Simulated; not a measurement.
The system is Bi2Pd (Urvantsevite).

```
Bi Pd
1.0
    -1.68100    1.68100    6.49150
     1.68100   -1.68100    6.49150
     1.68100    1.68100   -6.49150
Bi Pd
2 1
Cartesian
  0.0000 0.0000 8.2702
  0.0000 0.0000 4.7128
  0.0000 0.0000 0.0000
```

- Program: an electronic-structure code
- Task: single point
- Functional: PBEsol
- Potentials or basis: all-electron LAPW, scalar-relativistic
- Cutoff: 228 eV (chosen from the basis error)
- Basis error allowed: 0.001 eV/atom
- k mesh: 11 × 11 × 11
- Occupations: fermi-dirac, width 0.05 eV
- Spin: no spin polarisation

On this cell: pressure -1.3 GPa; largest force 0.116 eV/Å; band gap on the k mesh none (metal or under the smearing width).

The same run follows on a disturbed copy (atoms moved at random, drawn with an rms of 0.05 Å):

```
Bi Pd
1.0
    -1.68100    1.68100    6.49150
     1.68100   -1.68100    6.49150
     1.68100    1.68100   -6.49150
Bi Pd
2 1
Direct
  0.62307 0.63917 0.98934
  0.37089 0.35376 0.00182
  0.00832 0.98770 0.99771
```

Question: What does the disturbed cell give?

Answer: The energy (extrapolated to zero smearing) moves by +2.1 meV/atom; pressure -1.4 GPa; largest force 0.166 eV/Å; band gap on the k mesh none (metal or under the smearing width).

Forces on the atoms (eV/Å):
```
Bi  -0.051  0.081 -0.136
Bi  -0.007 -0.010  0.163
Pd   0.058 -0.071 -0.027
```

Stress tensor (GPa, compression positive):
```
-1.19 -0.07 -0.14
-0.07 -1.21  0.29
-0.14  0.29 -1.66
```

Caveats: spin-orbit coupling is left out, which moves the levels of the heavy elements.

Cost: of two timed runs behind this (PBEsol single point; inputs of 3 atoms), the shorter took 58 s of wall time and the longer 8.4 min, on 2 threads of Arm Neoverse V2. Launch command: `dft run input.yaml --threads 2 --pin off --max-ram 8192MiB --backend cpu --events-out ev --progress --plain --runs-dir out`. The hosts were shared, so the times are rough. The program was a development build.
